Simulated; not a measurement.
Bulk crystal (Sr₂CuO₃) after relaxation:

```
CELL_PARAMETERS angstrom
-1.77248 1.98682 6.33209
1.77248 -1.98682 6.33209
1.77248 1.98682 -6.33209
ATOMIC_POSITIONS crystal
Sr 0.14672 0.64672 0.50000
Sr 0.85328 0.35328 0.50000
Cu 0.50000 0.00000 0.50000
O 0.34530 0.84530 0.50000
O 0.65470 0.15470 0.50000
O 0.00000 0.00000 0.00000
```

Miller indices refer to the conventional cell of Immm (No. 71), a = 3.545 Å, b = 3.974 Å, c = 12.664 Å, α = 90.00°, β = 90.00°, γ = 90.00°.

The (001) slab of 6 planes, 10.8 Å thick with 15 Å of vacuum as cut; outer planes CuO (top) and SrO (bottom).

Method: DFT PBE, scalar-relativistic, plane waves, PAW. Cutoff 420 eV; k points 10×9×1 on the computed 12-atom cell (Γ-centred); Gaussian smearing, width 0.10 eV; no spin polarisation. The cell repeats along c with a dipole correction in the vacuum.

With the atoms at the bulk's places:

```json
{
  "Surface energy (mean of both faces)": "1.24 J/m²",
  "Work function": "5.52 eV (top), 2.12 eV (bottom)",
  "Dipole of the slab along +c, per cell": "-0.27 e·Å"
}
```

Task: What changes when all atoms relax within this surface cell and its symmetry?

Result: The energy falls by 0.059 J/m² a face, and the largest move is 0.11 Å.

| Quantity | Value |
| --- | --- |
| Surface energy (mean of both faces) | 1.18 J/m² |
| Work function | 5.58 eV (top), 2.54 eV (bottom) |
| Dipole of the slab along +c, per cell | -0.24 e·Å |

```json
{"plane (bottom to top)": "1", "atoms": "SrO", "spacing to next, bulk (Å)": "2.515", "relaxed (Å)": "2.462", "change (%)": "-2.1", "rumpling (Å)": "0.056"}
{"plane (bottom to top)": "2", "atoms": "SrO", "spacing to next, bulk (Å)": "1.909", "relaxed (Å)": "1.907", "change (%)": "-0.1", "rumpling (Å)": "0.111"}
{"plane (bottom to top)": "3", "atoms": "CuO", "spacing to next, bulk (Å)": "1.909", "relaxed (Å)": "1.906", "change (%)": "-0.2", "rumpling (Å)": "0.000"}
{"plane (bottom to top)": "4", "atoms": "SrO", "spacing to next, bulk (Å)": "2.515", "relaxed (Å)": "2.554", "change (%)": "+1.6", "rumpling (Å)": "0.040"}
{"plane (bottom to top)": "5", "atoms": "SrO", "spacing to next, bulk (Å)": "1.909", "relaxed (Å)": "1.852", "change (%)": "-3.0", "rumpling (Å)": "0.274"}
{"plane (bottom to top)": "6", "atoms": "CuO", "spacing to next, bulk (Å)": "", "relaxed (Å)": "", "change (%)": "", "rumpling (Å)": "0.061"}
```

Spin polarisation was left out, and a magnetic state may lie lower.

Wall time of the runs, where recorded: PBE single point (2 runs, 6 to 12 atoms), 21 to 68 s each; PBE relaxation (12 atoms), 9.6 min; PBE cell relaxation (6 atoms), 14 min. They ran on one thread of Intel Xeon 6975P-C (Granite Rapids), where recorded. Launch command of the longest: `dft run input.yaml --threads 1 --pin off --max-ram 3072MiB --backend cpu --events-out ev --progress --plain --runs-dir out`. This isn't a like-for-like benchmark. Some hosts were shared, and the program was a development build.
